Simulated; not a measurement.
## LiFeAs: single point with PBE

LiFeAs:

```xyz
3
Lattice="-1.5099 1.5099 4.0037 1.5099 -1.5099 4.0037 1.5099 1.5099 -4.0037" Properties=species:S:1:pos:R:3 pbc="T T T"
As    0.0000    0.0000    6.8753
Fe    0.0000    0.0000    1.7015
Li    0.0000    0.0000    4.2806
```

Measurements of this composition are mostly on another form, of space group No. 129.

| Item | Value |
| --- | --- |
| Program | unnamed code |
| Task | single point |
| Functional | PBE |
| Potentials or basis | built-in PAW |
| Cutoff | 420 eV (not typed: the program's choice for these potentials) |
| k mesh | 10 × 10 × 10 |
| Occupations | fermi-dirac, width 0.05 eV |
| Spin | collinear spin, ferromagnetic start |
| Starting moments | [0.0, 3.0, 0.0] μB |
| Fixed moment | 3 μB |

```yaml
Pressure: 19.1 GPa
Largest_force: 0.722 eV/Å
Net_moment: 3.00 μB per cell
Absolute_moment: 3.01 μB per cell
Site_moments: As +0.10; Fe +2.63; Li +0.04 μB
```

Forces in eV/Å, atoms in the order of the input:
```
As   0.000  0.000  0.722
Fe   0.000  0.000 -0.689
Li   0.000  0.000 -0.033
```

Stress tensor (GPa, compression positive):
```
23.49  0.00  0.00
 0.00 23.49  0.00
 0.00  0.00 10.32
```

It took 8.5 s on 2 threads of Arm Neoverse V2 (shared host), peak memory 0.45 GiB.

Caveat: the total moment is fixed, so each spin has its own Fermi level; a cell with one magnetic atom can't hold antiferromagnetic order, which such compounds often take; the thresholds are loose for stress.
